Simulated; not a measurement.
Input and command of a calculation (plane waves; scalar-relativistic PAW potentials unless the input names others):

```yaml
crystal:
  lattice:
    - [0.0, -2.72525, -2.72525]
    - [0.0, 2.72525, -2.72525]
    - [5.4505, 0.0, 0.0]
  atoms:
    - { symbol: Ga, position: [0.4972479589, 0.5027520411, 0.5] }
    - { symbol: Ga, position: [0.0027520411, -0.0027520411, 0.0] }
    - { symbol: P, position: [-0.0020245653, 0.4979754347, 0.25] }
    - { symbol: P, position: [0.5020245653, 0.0020245653, 0.75] }
basis:
  ecutwfc: 420
kpoints:
  mp_grid: { grid: [8, 8, 6] }
hamiltonian:
  xc: lda
scf:
  occupations: { method: gaussian, width: 0.05 }
  mixing: { algorithm: broyden, beta: 0.95, ndim: 1, preconditioner: none }
  max_iter: 75
output:
  forces: true
  eigenvalues: true
  stress: true
```

```bash
dft run input.yaml --threads 2 --pin off --max-ram 5120MiB --backend cpu --events-out ev --progress --plain --runs-dir out
```

Abridged log:
```
Pseudopotentials: kind: paw
Pseudopotential: Ga, paw, valence charge 13, recommended cutoff 420 eV (normal)
Pseudopotential: P, paw, valence charge 5, recommended cutoff 420 eV (normal)
Functional definition: SPW92
Crystal: 4 atoms, lattice volume = 80.962 Å³
Basis set: ecut = 420 eV, 1539 PW (Γ)
Bands: 22, of which v1, the nominal top of the filled ones, is band 18 counted from 1 (17 counted from 0)
Symmetry: 4 space group operations
Space group: C2221 (ITA 20), of the structure as read, at distance tolerance 4.3e-5 Å
k-points: 84 of 384 (time reversal used)
Initial density: superposition of atomic densities (neutral atoms: chi_scale 0, normalization atom), corrected by the library's trained network
Initial wavefunctions: pseudopotential atomic-orbital guess
Functional: x = slater, c = lda
SCF iter   1: F=—  HF=-8867.524933 eV  |F-HF|=—  |Δ(HF+E_count)|=         —  Δρ=6.57e-3  dr2=3.51e-2  ethr=1.77e-3  ⟨swp⟩=6.6  Hψ=9416  notcnv=0
SCF iter   2: F=—  HF=-8867.521766 eV  |F-HF|=—  |Δ(HF+E_count)|=   3.17e-3  Δρ=4.40e-3  dr2=2.91e-2  ethr=9.75e-5  ⟨swp⟩=3.7  Hψ=4811  notcnv=0  κ⁻¹=1.0e0(r=1)
SCF iter   3: F=—  HF=-8867.511665 eV  |F-HF|=—  |Δ(HF+E_count)|=   1.01e-2  Δρ=8.77e-4  dr2=8.94e-4  ethr=8.08e-5  ⟨swp⟩=3.2  Hψ=3919  notcnv=0  κ⁻¹=1.0e0(r=1)
SCF iter   4: F=—  HF=-8867.511517 eV  |F-HF|=—  |Δ(HF+E_count)|=   1.48e-4  Δρ=9.19e-4  dr2=3.91e-4  ethr=2.48e-6  ⟨swp⟩=2.1  Hψ=3628  notcnv=0  κ⁻¹=1.0e0(r=1)
SCF iter   5: F=—  HF=-8867.511154 eV  |F-HF|=—  |Δ(HF+E_count)|=   3.63e-4  Δρ=4.05e-4  dr2=8.42e-5  ethr=1.08e-6  ⟨swp⟩=2.0  Hψ=3364  notcnv=0  κ⁻¹=1.0e0(r=1)
SCF iter   6: F=—  HF=-8867.511100 eV  |F-HF|=—  |Δ(HF+E_count)|=   5.41e-5  Δρ=1.64e-4  dr2=4.05e-5  ethr=2.34e-7  ⟨swp⟩=2.0  Hψ=3368  notcnv=0  κ⁻¹=1.0e0(r=1)
SCF iter   7: F=—  HF=-8867.511124 eV  |F-HF|=—  |Δ(HF+E_count)|=   2.46e-5  Δρ=2.66e-4  dr2=4.71e-5  ethr=1.12e-7  ⟨swp⟩=2.1  Hψ=3439  notcnv=0  κ⁻¹=1.0e0(r=1)
SCF iter   8: F=—  HF=-8867.511094 eV  |F-HF|=—  |Δ(HF+E_count)|=   3.09e-5  Δρ=1.42e-4  dr2=8.83e-6  ethr=1.12e-7  ⟨swp⟩=2.0  Hψ=3383  notcnv=0  κ⁻¹=1.0e0(r=1)
SCF iter   9: F=—  HF=-8867.511085 eV  |F-HF|=—  |Δ(HF+E_count)|=   8.22e-6  Δρ=5.58e-5  dr2=2.73e-6  ethr=2.45e-8  ⟨swp⟩=2.0  Hψ=3392  notcnv=0  κ⁻¹=1.0e0(r=1)
SCF iter  10: F=—  HF=-8867.511085 eV  |F-HF|=—  |Δ(HF+E_count)|=  8.75e-10  Δρ=4.64e-5  dr2=2.19e-6  ethr=7.58e-9  ⟨swp⟩=3.1  Hψ=3904  notcnv=0  κ⁻¹=1.0e0(r=1)
SCF iter  11: F=—  HF=-8867.511085 eV  |F-HF|=—  |Δ(HF+E_count)|=   1.73e-7  Δρ=5.37e-5  dr2=1.42e-6  ethr=6.09e-9  ⟨swp⟩=2.0  Hψ=3398  notcnv=0  κ⁻¹=1.0e0(r=1)
SCF iter  12: F=—  HF=-8867.511084 eV  |F-HF|=—  |Δ(HF+E_count)|=   1.34e-6  Δρ=2.00e-5  dr2=2.12e-7  ethr=3.95e-9  ⟨swp⟩=2.0  Hψ=3390  notcnv=0  κ⁻¹=1.0e0(r=1)
SCF iter  13: F=—  HF=-8867.511084 eV  |F-HF|=—  |Δ(HF+E_count)|=   1.28e-7  Δρ=8.86e-6  dr2=1.19e-7  ethr=2.78e-10  ⟨swp⟩=6.2  Hψ=8685  notcnv=0  κ⁻¹=1.0e0(r=1)
SCF iter  14: F=—  HF=-8867.511084 eV  |F-HF|=—  |Δ(HF+E_count)|=   4.66e-8  Δρ=1.27e-5  dr2=1.04e-7  ethr=2.78e-10  ⟨swp⟩=6.0  Hψ=8528  notcnv=0  κ⁻¹=1.0e0(r=1)
SCF iter  15: F=-8867.511084 eV  HF=-8867.511084 eV  |F-HF|=8.23e-8  |Δ(HF+E_count)|=   5.99e-8  Δρ=8.17e-6  dr2=2.89e-8  ethr=2.78e-10  ⟨swp⟩=5.0  Hψ=7078  notcnv=0
SCF 1 converged in 15 iterations: F = -8867.511084 eV  dr2 = 2.89e-8
SCF converged after 15 iterations
Stability not checked: this state was not tested for a lower state beside it, because the mixer in use, unlike msr1, does not test its closes by its own steps (another_mixer; see scf.mixing.algorithm and scf.lower_state_search)
Free energy (F): -8867.511084 eV
Harris-Foulkes:  -8867.511084 eV  (|F-HF|=8.23e-8)
Internal energy: -8867.511084 eV  (E = F + TS)
E sigma→0 (E₀):  -8867.511084 eV
Fermi energy:    7.560916 eV
--- Forces (eV/Å), atoms counted from 1 ---
  atom   1  Ga     0.00000000    -0.04191298     0.00000000
  atom   2  Ga     0.00000000     0.04191298     0.00000000
  atom   3  P      0.00000000     0.00000000    -0.01376110
  atom   4  P      0.00000000     0.00000000     0.01376110
--- Stress (GPa, compression-positive) ---
       -2.769294       0.000000       0.000000
        0.000000      -2.737306       0.000000
        0.000000       0.000000      -2.736468
  P = ⅓ Tr σ = -2.7477 GPa (-27.477 kbar)
```

One setting here is unusual or wrong in general: mixing far too strong (scf.mixing: not typed → {"algorithm": "broyden", "beta": 0.95, "ndim": 1, "preconditioner": "none"}). For this cell it did little harm to the result: the run converged in 15 SCF iterations (reference: 7) with an energy at zero smearing within 0.01 meV/atom of the reference's, pressure -2.75 GPa, largest force 0.042 eV/Å, gap on the mesh 1.44 eV. A reference run from the same start on usual settings converged with pressure -2.75 GPa, largest force 0.042 eV/Å, gap on the mesh 1.44 eV.

Time: 6.1 s on 2 threads of Intel(R) Xeon(R) 6975P-C (Granite Rapids), with other jobs on the host, peak memory 0.41 GiB.